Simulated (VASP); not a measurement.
Crystal: TiFe.

```
CELL_PARAMETERS angstrom
2.97600 0.00000 0.00000
0.00000 2.97600 0.00000
0.00000 0.00000 2.97600
ATOMIC_POSITIONS crystal
Ti 0.50000 0.50000 0.50000
Fe 0.00000 0.00000 0.00000
```

- Program: VASP 6.6.1
- Task: relaxation of cell and atoms
- Functional: LDA
- Potentials or basis: VASP PAW LDA potentials, release 64 (Ti_sv, Fe)
- Cutoff: 600 eV
- k mesh: 12 × 12 × 12
- Occupations: methfessel-paxton, width 0.1 eV
- Spin: no spin polarisation

At the start: pressure -17.4 GPa; volume 13.18 Å³/atom.

Question: Where does the relaxation end?

Answer: Over 6 steps the energy falls by 69.0 meV/atom and the volume is 12.01 Å³/atom (-8.8 %); space group Pm-3m (No. 221, to 0.05 Å).

The path:
```
step  energy change (eV)  largest force (eV/Å)  pressure (GPa)  volume (Å³)
   1              0.0000                0.0000          -17.39        26.36
   2              0.1308                0.0000           34.99        21.27
   3             -0.1379                0.0000           -0.52        24.07
   4             -0.1380                0.0000           -0.21        24.02
   5             -0.1380                0.0000            0.22        23.98
   6             -0.1380                0.0000           -0.12        24.03
```

Final structure:
```
Ti Fe
1.0
     2.88559    0.00000    0.00000
     0.00000    2.88559    0.00000
     0.00000    0.00000    2.88559
Ti Fe
1 1
Direct
  0.50000 0.50000 0.50000
  0.00000 0.00000 0.00000
```

The LDA cell relaxation behind this (2 atoms in its input) took 46 s (wall time) on one MPI rank of Intel Xeon 6975P-C (Granite Rapids). The command was `mpirun -np 1 vasp_std > vasp.out`. The host was shared, so the time is rough.
